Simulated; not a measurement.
Set up this calculation, as the native input.

* Task: elastic constants
* Functional: PBE
* Potentials or basis: all-electron LAPW, scalar-relativistic
* Cutoff: 193 eV (chosen from the basis error)
* Basis error allowed: 0.002 eV/atom
* k mesh: 6 × 6 × 6
* Occupations: fermi-dirac, width 0.05 eV
* Spin: no spin polarisation

The system is BaO.

```
Ba O
1.0
     0.00000    2.75000    2.75000
     2.75000    0.00000    2.75000
     2.75000    2.75000    0.00000
Ba O
1 1
Cartesian
  0.0000 0.0000 0.0000
  2.7500 2.7500 2.7500
```

One way to write it, as run:

input.yaml

```yaml
crystal:
  lattice:
    - [0.0, 2.75, 2.75]
    - [2.75, 0.0, 2.75]
    - [2.75, 2.75, 0.0]
  atoms:
    - { symbol: Ba, position: [0.0, 0.0, 0.0] }
    - { symbol: O, position: [0.5, 0.5, 0.5] }
kpoints:
  mp_grid: { grid: [6, 6, 6] }
scf:
  occupations: { method: fermi_dirac, width: 0.05 }
hamiltonian:
  xc: pbe
  pseudopotentials: { kind: all_electron, lapw: { basis_error: 0.002 } }
output:
  forces: true
  stress: true
elastic:
  mode: relaxed_ion
  stencil: two_point
```

Potentials or basis: all-electron LAPW, scalar-relativistic.

Launch:

```sh
$ dft run input.yaml --threads 1 --pin off --max-ram 3072MiB --backend cpu --events-out ev --progress --plain --runs-dir out
```

Results of the run:

```
Pressure                        : 3.0 GPa
Band gap on the k mesh          : 1.97 eV, direct
Elastic constants C11, C12, C44 : 143, 53, 34 GPa
Voigt bulk modulus              : 83 GPa
```

Caveat: the cell is more than 3 GPa from zero pressure, which shifts response properties; spin-orbit coupling is left out, which moves the levels of the heavy elements.

It took 27 s on 1 thread of Arm Neoverse V1, with other jobs on the host, peak memory 0.29 GiB.
